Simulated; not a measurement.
InGaP₂ (R3m), zone-centre modes

Theory: DFT r2SCAN, scalar-relativistic, plane waves, PAW. The runs took a 500 eV cutoff, a Γ-centred 12×12×12 mesh and Gaussian smearing (0.05 eV). No spin polarisation.

The undisturbed cell (relaxed at this level; it needn't be the usual structure):

```
In Ga P
1.0
     2.00689    1.15868    6.58823
    -2.00689    1.15868    6.58823
     0.00000   -2.31736    6.58823
In Ga P
1 1 2
Direct
  0.50061 0.50061 0.50061
  0.00024 0.00024 0.00024
  0.11930 0.11930 0.11930
  0.62985 0.62985 0.62985
```

Harmonic modes by finite displacements of 0.02 Å, without the LO–TO term.

**Question.** At this geometry, is the structure stable against these modes?

**Answer.** Yes: no mode is imaginary beyond 10 cm⁻¹, and only the three translations lie near zero.

**Question.** List the wavenumbers in cm⁻¹.

**Answer.** 0, 0, 0, 67, 67, 199, 313, 313, 328, 328, 328, 357.

Cost: 1 run of about 11 core-minutes, on AMD EPYC 9R45 (Zen 5) (shared hosts).